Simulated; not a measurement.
# LaP (Fm-3m): a series of runs

Aim: see how the results for LaP move with the level of theory and the settings. Levels: PBEsol, PBEsol+U. Tasks: projected density of states.

Everything below comes from runs of the program. Logs are shortened: lines on timing, memory, paths and dates and some standing lists are left out, and cuts for length are marked.

### 1 Starting point

Symmetry: Fm-3m, No. 225, cubic system. The conventional cell has a = 6.025 Å, b = 6.025 Å, c = 6.025 Å, α = 90.00°, β = 90.00°, γ = 90.00°. La (site symmetry m-3m) has 6 P at 3.01 Å as nearest neighbours. P (site symmetry m-3m) is surrounded by 6 La at 3.01 Å.

### 2 Projected density of states, PBEsol

input.yaml reads:

```yaml
crystal:
  lattice:
    - [0.0, 3.0125, 3.0125]
    - [3.0125, 0.0, 3.0125]
    - [3.0125, 3.0125, 0.0]
  atoms:
    - { symbol: La, position: [0.0, 0.0, 0.0] }
    - { symbol: P, position: [0.5, 0.5, 0.5] }
hamiltonian:
  xc: pbesol
  pseudopotentials: { kind: paw }
kpoints:
  mp_grid: { grid: [8, 8, 8] }
scf:
  occupations: { method: fermi_dirac, width: 0.05 }
  n_extra_bands: 6
output:
  forces: true
  stress: true
  eigenvalues: true
  dos: { projected: true, de: 0.05, nscf_kmesh: { grid: [12, 12, 12] } }
  write_density: true
  write_potential: true
  elf: true
  volumetric_format: npy
```

Potentials or basis: built-in PAW.

On the command line:

```console
$ dft run input.yaml --threads 2 --pin off --max-ram 5632MiB --backend cpu --events-out ev --progress --plain --runs-dir out
```

Output:

```text
Warning: RAYON_NUM_THREADS=2 ignored (pool sized by the plan → 2); use --threads N
La: projections on atomic orbitals take those of the free atom [Kr 4d10] 4f0 5s2 5p6 5d1 6s2, of charge +0.00 (hamiltonian.pseudopotentials.projection_atoms); the dataset's partial waves leave at most 1.9e-5 of an orbital's norm unspanned inside its sphere
scf.n_extra_bands = 6 over 8 filled bands (N_el = 16.0): the run solves 14 bands
Engine: dft, x86_64-unknown-linux-gnu
Pseudopotentials: kind: paw
Pseudopotential: La, paw, valence charge 11, recommended cutoff 420 eV (normal), La.paw
Pseudopotential: P, paw, valence charge 5, recommended cutoff 420 eV (normal), P.paw
Functional definition: PBEsol
  exchange = pbesol_x
  correlation = pbesol_c
Crystal: 2 atoms, lattice volume = 54.678 Å³
Basis set: ecut = 420 eV, 1067 PW (Γ), exchange–correlation on 60×60×60 points (8 copies of the dense FFT grid, shifted against one another)
Bands: 14, of which v1, the nominal top of the filled ones, is band 8 counted from 1 (7 counted from 0)
Symmetry: 48 space group operations
Space group: Fm-3m (ITA 225), of the structure as read, at distance tolerance 3.8e-5 Å
k-points: 29 of 512
Non-local potential: La, projectors of the file, l = 0: 3, l = 1: 2, l = 2: 2, l = 3: 3
Non-local potential: P, projectors of the file, l = 0: 2, l = 1: 2, l = 2: 2
PAW form: soft (Blöchl's): semilocal exchange-correlation on the pseudo side does not see the compensation charge
PAW frozen core: La, regenerated for the run's functional, and the local potential with it (the file was generated under x = pbe(κ = 0.804, μ = 0.2195149727645171), c = pbe(β = 0.06672455060314922))
PAW frozen core: P, regenerated for the run's functional, and the local potential with it (the file was generated under x = pbe(κ = 0.804, μ = 0.2195149727645171), c = pbe(β = 0.06672455060314922))
PAW one-centre angular grid: La, 590 points (default); XC on 64 Gauss nodes
PAW one-centre angular grid: P, 110 points (default); XC on 64 Gauss nodes
Initial density: superposition of atomic densities (neutral atoms: chi_scale 0, normalization atom), corrected by the library's trained network
Initial wavefunctions: pseudopotential atomic-orbital guess
Functional: x = pbesol(κ = 0.804, μ = 0.12345679012345678), c = pbesol(β = 0.046)
SCF iter   1: F=—  HF=-6904.429113 eV  |F-HF|=—  |Δ(HF+E_count)|=         —  Δρ=3.41e-3  dr2=1.23e-2  ethr=1.77e-3  ⟨swp⟩=5.8  Hψ=2126  notcnv=0
preconditioner: auto → Kerker (q_TF=auto, 2.223 Å⁻¹)  [metal: Δε(μ)=0.123 eV  Ē_g=11.038 eV  σ=0.050 eV  W_gap=0.43  n_scr=14 (ndim 8)  ℏωp=18.8 eV  f_vac=0.000  D(μ)=0.36/eV (n_scr^D=0)]
SCF iter   2: F=—  HF=-6904.426040 eV  |F-HF|=—  |Δ(HF+E_count)|=   3.07e-3  Δρ=1.53e-3  dr2=2.16e-3  ethr=7.68e-5  ⟨swp⟩=2.4  Hψ=872  notcnv=0  defer=1
SCF iter   3: F=—  HF=-6904.425629 eV  |F-HF|=—  |Δ(HF+E_count)|=   4.12e-4  Δρ=4.11e-4  dr2=1.28e-4  ethr=1.35e-5  ⟨swp⟩=2.0  Hψ=625  notcnv=0  defer=1
SCF iter   4: F=—  HF=-6904.425622 eV  |F-HF|=—  |Δ(HF+E_count)|=   6.80e-6  Δρ=8.67e-5  dr2=4.64e-6  ethr=7.98e-7  ⟨swp⟩=2.6  Hψ=589  notcnv=0  defer=1
SCF iter   5: F=—  HF=-6904.425619 eV  |F-HF|=—  |Δ(HF+E_count)|=   2.72e-6  Δρ=2.21e-5  dr2=3.33e-7  ethr=2.90e-8  ⟨swp⟩=2.1  Hψ=594  notcnv=0  defer=1
SCF iter   6: F=-6904.425619 eV  HF=-6904.425619 eV  |F-HF|=4.87e-9  |Δ(HF+E_count)|=   1.15e-7  Δρ=5.68e-6  dr2=1.59e-8  ethr=6.25e-10  ⟨swp⟩=11.4  Hψ=2874  notcnv=0
SCF 1 converged in 6 iterations: F = -6904.425619 eV  dr2 = 1.59e-8
NSCF: frozen V_eff on 72 k-points
SCF converged after 6 iterations
Free energy (F): -6904.425619 eV
Harris-Foulkes:  -6904.425619 eV  (|F-HF|=4.87e-9)
Internal energy: -6904.422888 eV  (E = F + TS)
E sigma→0 (E₀):  -6904.424253 eV
Entropy (-TS):   -0.002732 eV (-1.366 meV/atom)
Fermi energy:    8.861658 eV
--- Per-component energies (eV) ---
  E_band       = -39.077259
  E_kinetic    = 261.001511
  E_local      = -392.433743  (includes V_loc(G=0)·N_el)
  E_nonlocal   = 131.544900
  E_hartree    = 120.891611
  E_xc         = -199.313264
  E_vxc        = -207.830101  (∫ρ·V_xc dr)
  E_paw        = -5883.170082  (= ΣΔE_a)
  E_vpaw       = -73.142715  (= ΣTr[D̂ρ^β])
  E_aug_tail   = 0.000003  (compensation charges beyond the density's cutoff)
  E_ewald      = -943.159428
  E_core_change = 0.215606  (= ΣΔE_core)
  E_smearing   = -0.002732  (= −TS)
  E_closure    = 0.000000  (closes the sum)
  Σ components = -6904.425619   (vs F -6904.425619, Δ=0.00e0)
--- Forces (eV/Å), atoms counted from 1 ---
  atom   1  La    -0.00000000     0.00000000     0.00000000
  atom   2  P      0.00000000     0.00000000     0.00000000
  max |Σ_I F_I| component: 3.81e-30 eV/Å
--- Stress (GPa, compression-positive) ---
       -1.705746       0.000000       0.000000
        0.000000      -1.705746      -0.000000
       -0.000000       0.000000      -1.705746
  P = ⅓ Tr σ = -1.7057 GPa (-17.057 kbar)
--- Band table (eV; the first three rows and the last of 29) ---
  k-point 0: bands = ["-22.8564", "-6.3620", "-6.3620", "-6.3620", "-0.3014", "8.9591", "8.9591", "8.9591", "10.6051", "10.6051", "10.6051", "11.4628", "11.4798", "11.4798"]
  k-point 1: bands = ["-22.8493", "-6.4780", "-6.3697", "-6.3697", "-0.0900", "8.2709", "8.5285", "8.5285", "10.6046", "10.8132", "10.8132", "11.6636", "11.6932", "11.6932"]
  k-point 2: bands = ["-22.8320", "-6.7366", "-6.3882", "-6.3882", "0.4242", "7.0954", "7.8422", "7.8422", "10.7332", "11.2467", "11.2467", "11.8338", "11.8338", "11.8760"]
  k-point 28: bands = ["-22.7919", "-6.7205", "-6.7205", "-6.6199", "0.4937", "7.1825", "7.8697", "7.8697", "11.0455", "11.0455", "11.8099", "11.8099", "11.8684", "11.9502"]
```

Run time: 1.6 s. Hardware: 2 threads of Intel Xeon Platinum 8488C (Sapphire Rapids), shared host; peak memory 0.41 GiB.

What came out:

| Item | Value |
| --- | --- |
| Free energy | -6904.4256 eV |
| Pressure | -1.7 GPa |
| Band gap on the k mesh | none (metal or under the smearing width) |
| Density of states at the Fermi level | 0.06 states/eV per cell |

Levels at points of the mesh, in eV from the Fermi level:
| k point | band 6 | band 7 | band 8 | band 9 | band 10 | band 11 |
| --- | --- | --- | --- | --- | --- | --- |
| (0.00, 0.00, 0.00) | 0.10 | 0.10 | 0.10 | 1.74 | 1.74 | 1.74 |
| (0.00, 0.00, -0.50) | -3.09 | -1.68 | -1.68 | 2.45 | 2.74 | 2.74 |
| (0.00, -0.50, -0.50) | -0.89 | -0.15 | -0.11 | -0.11 | 2.88 | 2.92 |

States per cell in windows of 0.5 eV (zero at the Fermi level; states under -8 eV left out):
```
from (eV)  total  La 4f  P 3p  La 5d  P 3s  La 6s  La 5p
     -8.0   0.35   0.00  0.00   0.03  0.27   0.01   0.03
     -7.5   0.00   0.00  0.00   0.00  0.00   0.00   0.00
     -7.0   0.00   0.00  0.00   0.00  0.00   0.00   0.00
     -6.5   0.00   0.00  0.00   0.00  0.00   0.00   0.00
     -6.0   0.00   0.00  0.00   0.00  0.00   0.00   0.00
     -5.5   0.00   0.00  0.00   0.00  0.00   0.00   0.00
     -5.0   0.00   0.00  0.00   0.00  0.00   0.00   0.00
     -4.5   0.00   0.00  0.00   0.00  0.00   0.00   0.00
     -4.0   0.00   0.00  0.00   0.00  0.00   0.00   0.00
     -3.5   0.00   0.00  0.00   0.00  0.00   0.00   0.00
     -3.0   0.25   0.00  0.13   0.07  0.00   0.04   0.00
     -2.5   0.81   0.01  0.45   0.21  0.01   0.10   0.01
     -2.0   0.76   0.01  0.46   0.20  0.01   0.06   0.02
     -1.5   2.08   0.04  1.30   0.65  0.02   0.02   0.05
     -1.0   1.63   0.06  1.02   0.47  0.01   0.00   0.06
     -0.5   0.45   0.05  0.30   0.09  0.00   0.00   0.01
      0.0   0.06   0.01  0.02   0.04  0.00   0.00   0.00
      0.5   0.20   0.03  0.04   0.13  0.00   0.00   0.00
      1.0   0.38   0.08  0.05   0.24  0.00   0.00   0.00
      1.5   0.70   0.23  0.06   0.37  0.00   0.01   0.00
      2.0   1.06   0.55  0.04   0.41  0.00   0.01   0.00
      2.5   5.28   4.62  0.02   0.52  0.00   0.02   0.00
      3.0   4.31   4.21  0.01   0.08  0.00   0.00   0.00
      3.5   0.00   0.00  0.00   0.00  0.00   0.00   0.00
      4.0   0.00   0.00  0.00   0.00  0.00   0.00   0.00
      4.5   0.00   0.00  0.00   0.00  0.00   0.00   0.00
      5.0   0.00   0.00  0.00   0.00  0.00   0.00   0.00
      5.5   0.00   0.00  0.00   0.00  0.00   0.00   0.00
      6.0   0.00   0.00  0.00   0.00  0.00   0.00   0.00
      6.5   0.00   0.00  0.00   0.00  0.00   0.00   0.00
      7.0   0.00   0.00  0.00   0.00  0.00   0.00   0.00
      7.5   0.00   0.00  0.00   0.00  0.00   0.00   0.00
```

Caveat: the PAW data sets come from PBE, with cores solved anew for the run's functional, which leaves a small shift of forces and pressure. Spin-orbit coupling is left out, which matters for the levels of La.

### 3 Projected density of states, PBEsol+U

Changes to input.yaml since step 2:

```diff
@@ -11,2 +11,3 @@
   pseudopotentials: { kind: paw }
+  hubbard: { sites: [{ species: La, l: f, u_eff: 1.0 }] }
 kpoints:
@@ -21,5 +22 @@
   dos: { projected: true, de: 0.05, nscf_kmesh: { grid: [12, 12, 12] } }
-  write_density: true
-  write_potential: true
-  elf: true
-  volumetric_format: npy
```

Potentials or basis: built-in PAW.

On the command line:

```console
$ dft run input.yaml --threads 2 --pin off --max-ram 5632MiB --backend cpu --events-out ev --progress --plain --runs-dir out
```

Wall time 2.5 s (2 threads of Intel Xeon Platinum 8488C (Sapphire Rapids), shared host); peak memory 0.41 GiB.

It converged, with:

```
Free energy                          : -6904.3467 eV
Pressure                             : -1.6 GPa
Band gap on the k mesh               : none (metal or under the smearing width)
Density of states at the Fermi level : 0.09 states/eV per cell
```

Levels at points of the mesh, in eV from the Fermi level:
| k point | band 4 | band 5 | band 6 | band 7 | band 8 | band 9 | band 10 | band 11 | band 12 | band 13 |
| --- | --- | --- | --- | --- | --- | --- | --- | --- | --- | --- |
| (0.00, 0.00, 0.00) | -15.31 | -9.19 | 0.15 | 0.15 | 0.15 | 1.70 | 1.70 | 1.70 | 2.57 | 2.57 |
| (0.00, 0.00, -0.50) | -15.36 | -7.68 | -3.12 | -1.71 | -1.71 | 2.73 | 3.08 | 3.08 | 3.35 | 3.35 |
| (0.00, -0.50, -0.50) | -15.51 | -8.80 | -0.93 | -0.20 | -0.10 | -0.10 | 3.23 | 3.25 | 3.33 | 3.33 |

States per cell in windows of 0.5 eV (zero at the Fermi level; states under -8 eV left out):
```
from (eV)  total  La 4f  P 3p  La 5d  La 6s  P 3s  La 5p
     -8.0   0.21   0.00  0.00   0.02   0.01  0.17   0.02
     -7.5   0.00   0.00  0.00   0.00   0.00  0.00   0.00
     -7.0   0.00   0.00  0.00   0.00   0.00  0.00   0.00
     -6.5   0.00   0.00  0.00   0.00   0.00  0.00   0.00
     -6.0   0.00   0.00  0.00   0.00   0.00  0.00   0.00
     -5.5   0.00   0.00  0.00   0.00   0.00  0.00   0.00
     -5.0   0.00   0.00  0.00   0.00   0.00  0.00   0.00
     -4.5   0.00   0.00  0.00   0.00   0.00  0.00   0.00
     -4.0   0.00   0.00  0.00   0.00   0.00  0.00   0.00
     -3.5   0.01   0.00  0.01   0.00   0.00  0.00   0.00
     -3.0   0.33   0.00  0.17   0.09   0.05  0.00   0.00
     -2.5   0.85   0.01  0.48   0.21   0.11  0.01   0.01
     -2.0   0.88   0.01  0.53   0.26   0.05  0.01   0.02
     -1.5   2.32   0.04  1.47   0.70   0.01  0.02   0.07
     -1.0   1.22   0.05  0.76   0.36   0.00  0.01   0.04
     -0.5   0.37   0.03  0.25   0.07   0.00  0.00   0.01
      0.0   0.07   0.01  0.02   0.04   0.00  0.00   0.00
      0.5   0.21   0.02  0.04   0.14   0.00  0.00   0.00
      1.0   0.37   0.06  0.05   0.24   0.00  0.00   0.00
      1.5   0.62   0.15  0.06   0.37   0.01  0.00   0.00
      2.0   0.87   0.33  0.05   0.43   0.01  0.00   0.00
      2.5   1.71   1.09  0.03   0.50   0.01  0.00   0.00
      3.0   8.15   7.64  0.02   0.38   0.02  0.01   0.00
      3.5   0.00   0.00  0.00   0.00   0.00  0.00   0.00
      4.0   0.00   0.00  0.00   0.00   0.00  0.00   0.00
      4.5   0.00   0.00  0.00   0.00   0.00  0.00   0.00
      5.0   0.00   0.00  0.00   0.00   0.00  0.00   0.00
      5.5   0.00   0.00  0.00   0.00   0.00  0.00   0.00
      6.0   0.00   0.00  0.00   0.00   0.00  0.00   0.00
      6.5   0.00   0.00  0.00   0.00   0.00  0.00   0.00
      7.0   0.00   0.00  0.00   0.00   0.00  0.00   0.00
      7.5   0.00   0.00  0.00   0.00   0.00  0.00   0.00
```

Eigenvalues of the final occupation matrices:
| site | spin | trace | eigenvalues |
| --- | --- | --- | --- |
| site 1 | 1 | 0.07 | 0.00 0.01 0.01 0.01 0.02 0.02 0.02 |

Caveat: the magnetic or orbital state may not be the lowest; U without spin polarisation on a metal has little footing; the PAW data sets come from PBE, with cores solved anew for the run's functional, which leaves a small shift of forces and pressure; the U is typed as a test and isn't derived for this compound.
